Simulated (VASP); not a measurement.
The system is EuSn3.

```
Eu Sn
1.0
     4.76441    0.00000    0.00000
     0.00000    4.76441    0.00000
     0.00000    0.00000    4.76441
Eu Sn
1 3
Direct
  0.00000 0.00000 0.00000
  0.50000 0.00000 0.50000
  0.50000 0.50000 0.00000
  0.00000 0.50000 0.50000
```

The cell comes from a database or a generator and needn't be the stable form of this composition.

* Program: VASP 6.6.1
* Task: single point
* Functional: PBE
* Potentials or basis: VASP PAW PBE potentials, release 64 (Eu, Sn_d)
* Cutoff: 520 eV
* k mesh: 6 × 6 × 6
* Occupations: fermi-dirac, width 0.05 eV
* Spin: collinear spin, ferromagnetic start
* Starting moments: [7.0, 0.0, 0.0, 0.0] μB

On this cell: pressure 0.4 GPa; largest force zero by symmetry; net moment 6.82 μB per cell; site moments Eu +6.50; Sn -0.01 μB; band gap on the k mesh none (metal or under the smearing width).

The same run follows on a disturbed copy (atoms moved at random, drawn with an rms of 0.05 Å):

```
Eu Sn
1.0
     4.76441    0.00000    0.00000
     0.00000    4.76441    0.00000
     0.00000    0.00000    4.76441
Eu Sn
1 3
Direct
  0.00579 0.99765 0.99436
  0.49458 0.99455 0.49345
  0.50579 0.49384 0.98748
  0.00818 0.50251 0.49364
```

Question: What does the disturbed cell give?

Answer: The energy (extrapolated to zero smearing) moves by +1.7 meV/atom; pressure 0.4 GPa; largest force 0.188 eV/Å; net moment 6.82 μB per cell; site moments Eu +6.50; Sn -0.01 μB; band gap on the k mesh none (metal or under the smearing width).

Forces in eV/Å, atoms in the order of the input:
```
Eu  -0.152  0.022 -0.001
Sn   0.188  0.013 -0.006
Sn   0.005  0.053  0.016
Sn  -0.041 -0.089 -0.009
```

Caveats: spin-orbit coupling is left out, which moves the levels of the heavy elements; without U or exact exchange the f levels are misplaced, which can shift volumes.

Timing: of two timed runs behind this (PBE single point; inputs of 4 atoms), the shorter needed 3.2 min of wall time and the longer 14 min, on one MPI rank of Intel Xeon Platinum 8488C (Sapphire Rapids). Launch command: `mpirun -np 1 vasp_std > vasp.out`. The hosts were shared with other jobs.
